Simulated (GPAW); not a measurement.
# HgS (P3_221) in GPAW: equation of state with PBEsol

Aim: the equation of state of HgS with PBEsol.

All numbers are computed with GPAW 26.7.0; they aren't measurements. Logs are shortened: lines on timing, memory, paths and dates and some standing lists are left out, and cuts for length are marked. The log counts tension as positive stress, the text compression.

### Step 1. The crystal as given

It takes space group P3_221 (No. 154, trigonal). The conventional cell has a = 4.145 Å, b = 4.145 Å, c = 9.496 Å, α = 90.00°, β = 90.00°, γ = 120.00°. Hg (site symmetry 2) is surrounded by 2 S at 2.37 Å. Around S (site symmetry 2) lie 2 Hg at 2.37 Å.

Measurements of this composition are mostly on another form, of space group No. 152.

### Step 2. Equation of state, PBEsol

Contents of run.py:

```python
from ase import Atoms
from ase.eos import EquationOfState
from ase.io import Trajectory
from ase.units import GPa
from gpaw import GPAW, PW, setup_paths

setup_paths.insert(0, '.')

atoms = Atoms(['Hg', 'Hg', 'Hg', 'S', 'S', 'S'],
              cell=[[4.145, 0.0, 0.0],
                    [-2.0725, 3.5896752987, 0.0],
                    [0.0, 0.0, 9.496]],
              scaled_positions=[[0.2802, 0.2802, 0.0],
                                [0.0, 0.7198, 0.3333333333],
                                [0.7198, 0.0, 0.6666666667],
                                [0.5111, 0.5111, 0.5],
                                [0.0, 0.4889, 0.8333333333],
                                [0.4889, 0.0, 0.1666666667]],
              pbc=True)

traj = Trajectory('eos.traj', 'w')
volumes, energies = [], []
for x in [0.94, 0.96, 0.98, 1.0, 1.02, 1.04, 1.06]:
    a = atoms.copy()
    a.set_cell(atoms.cell * x**(1 / 3), scale_atoms=True)
    calc = GPAW(mode=PW(600),
                xc='PBEsol',
                kpts={'size': (5, 5, 2), 'gamma': True},
                occupations={'name': 'fermi-dirac', 'width': 0.05},
                nbands=44,
                convergence={'density': 1e-05, 'energy': 1e-05},
                maxiter=150,
                txt=f'eos-{x:.2f}.txt')
    a.calc = calc
    energies.append(a.get_potential_energy(force_consistent=True))
    volumes.append(a.get_volume())
    p = -a.get_stress()[:3].mean() / GPa
    calc.write(f'eos-{x:.2f}.gpw')
    traj.write(a)
    print(f'{x:.2f} {volumes[-1]:10.4f} A^3 {energies[-1]:14.6f} eV {p:9.3f} GPa', flush=True)

v0, e0, B = EquationOfState(volumes, energies, eos='birchmurnaghan').fit()
print(f'V0 = {v0:.4f} A^3, E0 = {e0:.6f} eV, B0 = {B / GPa:.2f} GPa')
```

Potentials or basis: PAW data sets generated in the run's folder for this functional, pw.

The run is started by

```bash
gpaw-setup -f PBEsol Hg S
OMP_NUM_THREADS=1 python run.py
```

Output:

```text
__  _  _
 | _ |_)|_||  |
 |__||  | ||/\| - 26.7.0

Input parameters:
  mode=PW(ecut=600.0),
  convergence={'density': 1e-05, 'energy': 1e-05},
  kpts=MonkhorstPack(size=(5, 5, 2), gamma=True),
  maxiter=150,
  nbands=44,
  occupations=Occupations(name='fermi-dirac', width=0.05),
  xc=XC(name='PBEsol')

Diagonalizing LCAO Hamiltonian
Converting LCAO to pw mode

         S

                  Hg
               S
         Hg

                S
             Hg

Atoms  # Å, Bohr magnetons
|   | symbol |         x |        y |        z |    initial magnetic moments |
|---|--------|-----------|----------|----------|-----------------------------|
| 0 |     Hg |  0.568860 | 0.985294 | 0.000000 | ( 0.0000,  0.0000,  0.0000) |
| 1 |     Hg | -1.461332 | 2.531102 | 3.100717 | ( 0.0000,  0.0000,  0.0000) |
| 2 |     Hg |  2.922665 | 0.000000 | 6.201433 | ( 0.0000,  0.0000,  0.0000) |
| 3 |      S |  1.037631 | 1.797230 | 4.651075 | ( 0.0000,  0.0000,  0.0000) |
| 4 |      S | -0.992561 | 1.719166 | 7.751791 | ( 0.0000,  0.0000,  0.0000) |
| 5 |      S |  1.985122 | 0.000000 | 1.550358 | ( 0.0000,  0.0000,  0.0000) |

Unit cell  # Å
| periodic |         x |        y |        z |  lengths |     angles |
|----------|-----------|----------|----------|----------|------------|
|      yes |  4.060384 | 0.000000 | 0.000000 | 4.060384 |  90.000000 |
|      yes | -2.030192 | 3.516396 | 0.000000 | 4.060384 |  90.000000 |
|      yes |  0.000000 | 0.000000 | 9.302150 | 9.302150 | 120.000000 |

Number of symmetries: 2
Symmetry operations  # r_c * U_cc + t_c -> r_c
|   | kind |            matrix            |
|---|------|------------------------------|
| 0 |  E   |  1, 0, 0,  0, 1, 0,  0, 0, 1 |
| 1 |  C2  |  0, 1, 0,  1, 0, 0,  0, 0,-1 |

BZ-sampling:
  Number of BZ points: 50
  Number of IBZ points: 18

  Monkhorst-Pack size: [5, 5, 2]
  Monkhorst-Pack shift: [0.0, 0.0, 0.25]

K-points  # in reciprocal-cell coordinates
|     |                                coordinates |     weight |
|-----|--------------------------------------------|------------|
|   0 | (  0.00000000,   0.00000000,   0.00000000) | 0.02000000 |
|   1 | (  0.00000000,   0.00000000,   0.50000000) | 0.02000000 |
|   2 | (  0.20000000,  -0.20000000,   0.00000000) | 0.04000000 |
|   3 | (  0.20000000,  -0.20000000,   0.50000000) | 0.04000000 |
|   4 | (  0.20000000,   0.00000000,   0.00000000) | 0.08000000 |
|   5 | (  0.20000000,   0.00000000,   0.50000000) | 0.08000000 |
|   6 | (  0.20000000,   0.20000000,   0.00000000) | 0.04000000 |
|   7 | (  0.20000000,   0.20000000,   0.50000000) | 0.04000000 |
|   8 | (  0.40000000,  -0.40000000,   0.00000000) | 0.04000000 |
|   9 | (  0.40000000,  -0.40000000,   0.50000000) | 0.04000000 |
| ... |                                            |            |
|  17 | (  0.40000000,   0.40000000,   0.50000000) | 0.04000000 |

Plane wave coefficients: 4450
Cutoff: 600.0 eV

Spin-components: 1 (collinear spins)
Bands:           44
Projectors:      33
Spin-degeneracy: 2
Datatype:        complex128

Parallelization:
  kpt:    1
  domain: 1
  band:   1

Density:
  Valence electrons: 72.0
  Components: 1
  Grid points: [24 24 54]
  Charge: 0.0  # |e|

Potential:
  Grid points: [24 24 54]

species:
  Hg:
    name:    Mercury
    Z:       80.0
    valence: 18
    core:    62
    charge:  0.0  # [|e|]
    compensation charges:
      type: gauss
      rc: 0.41  # [Å]
      lmax: 2
    cutoffs:
      filter: 2.17  # [Å]
      core: 2.06  # [Å]
    projectors
    | kind |    occ | energy [eV] | rcut [Å] |
    |------|--------|-------------|----------|
    |   6s |  2.000 |      -6.832 |    1.307 |
    |   5p |  6.000 |     -66.590 |    1.291 |
    |   6p |  0.000 |      -1.002 |    1.291 |
    |   5d | 10.000 |      -9.910 |    1.302 |
    |    s |        |      20.379 |    1.307 |
    |    d |        |      17.301 |    1.302 |

    Using partial waves for Hg as LCAO basis

  S:
    name:    Sulfur
    Z:       16.0
    valence: 6
    core:    10
    charge:  0.0  # [|e|]
    compensation charges:
      type: gauss
      rc: 0.24  # [Å]
      lmax: 2
    cutoffs:
      filter: 1.77  # [Å]
      core: 1.66  # [Å]
    projectors
    | kind |    occ | energy [eV] | rcut [Å] |
    |------|--------|-------------|----------|
    |   3s |  2.000 |     -17.192 |    0.974 |
    |   3p |  4.000 |      -6.978 |    0.979 |
    |    s |        |      10.020 |    0.974 |
    |    p |        |      20.234 |    0.979 |
    |    d |        |       0.000 |    0.900 |

    Using partial waves for S as LCAO basis

Reference energy: -1631551.463664  # eV

eigensolver:
  PPCG
  Converge bands: occupied
  niter=2

density mixing:
  MSR1-Mixer
  Pratt-step length: 0.05
  Maximum mixing coefficient: 0.75
  Old densities: 10
  SVD Regularization: 0.005
  Good broyden scale: 1.0
  Trust region scale: 1.0
  Backstep threshold: 4.0
  History deletion threshold: 6.0
  Fourier metric: weight=20.0, sigma=0.015

occupation numbers:
  Fermi-Dirac:
    width: 0.0500  # eV

poisson solver:
  ecut: 4800.0  # eV

xc functional:
  name: PBEsol with 2 nearest neighbor stencil

convergence criteria:
[... 6 lines left out ...]
|iter     | |      energy | eigst |  dens |
|---------|-|-------------|-------|-------|
|iter:   1| |  -19.274751 | +0.09 |       |
|iter:   2| |  -18.996492 | -1.37 | -1.29 |
|iter:   3| |  -17.907194 | -1.12 | -1.34 |
|iter:   4| |  -17.912960 | -2.21 | -1.76 |
|iter:   5| |  -17.930240 | -2.77 | -2.15 |
|iter:   6| |  -17.933261 | -3.65 | -2.89 |
|iter:   7| |  -17.933392 | -4.27 | -3.36 |
|iter:   8| |  -17.933478c| -4.61 | -3.54 |
|iter:   9| |  -17.933490c| -5.50 | -4.16 |
|iter:  10| |  -17.933492c| -6.09 | -4.74 |
|iter:  11| |  -17.933493c| -6.97 | -5.13c|
|iter:  12| |  -17.933493c| -7.53c| -5.62c|

Converged in 12 steps
Energy contributions relative to reference atoms: (reference = -1631551.463664)

Energy contributions:
  Kinetic:          92.897799
  Coulomb:         -76.271719
  Zero:             -6.351999
  External:          0.000000
  Xc:              -28.207574
  Entropy:          -0.000000
  Spinorbit:         0.000000
  ----------------------------
  Free energy:     -17.933493
  Extrapolated:    -17.933493

dipole moment: (-13.565585, -23.496282, -32.320654)  # |e|*Ang

Fermi level: 6.255
Eigenvalues  # (at kpt = [0.000, 0.000, 0.000])
| band index |      eig [eV] | occ [0-2] |
|------------|---------------|-----------|
|          0 |       -57.726 |     2.000 |
|        ... |               |           |
|         28 |         1.057 |     2.000 |
|         29 |         3.395 |     2.000 |
|         30 |         3.844 |     2.000 |
|         31 |         3.844 |     2.000 |
|         32 |         4.147 |     2.000 |
|         33 |         5.014 |     2.000 |
[... 8 lines left out ...]
|         42 |        11.936 |     0.000 |
|         43 |        11.936 |     0.000 |

Gap: 1.593 eV
Transition (v -> c):
  (s=0, k=1, n=35, [0.00, 0.00, 0.50]) -> (s=0, k=0, n=36, [0.00, 0.00, 0.00])
Direct/indirect transitions are different
Direct gap: 1.612 eV
Transition at: (s=0, k=0, n=35, [0.00, 0.00, 0.00])

Stress tensor  # eV/Ang^3
|         x |         y |         z |
|-----------|-----------|-----------|
| -0.034212 |  0.000000 | -0.000000 |
|  0.000000 | -0.034212 |  0.000000 |
| -0.000000 |  0.000000 | -0.046001 |

# Writing to eos-0.94.gpw (mode='')
```

Run time: 8.8 min. Hardware: 1 thread of Arm Neoverse V2, shared host; peak memory 0.51 GiB.

Results:

* Equilibrium volume: 23.94 Å³/atom
* Bulk modulus at fixed shape and positions: 65 GPa
* Pressure derivative of the bulk modulus: 5.0

Energy against volume, from the lowest point:
| volume (Å³/atom) | energy (meV/atom) |
| --- | --- |
| 22.136 | 32.21 |
| 22.607 | 16.87 |
| 23.078 | 6.76 |
| 23.549 | 1.32 |
| 24.020 | 0.00 |
| 24.491 | 2.39 |
| 24.962 | 8.02 |

Caveat: the cell was scaled at fixed shape and fractional positions, which overstates the stiffness of a crystal with free parameters, most of all of layers and chains.
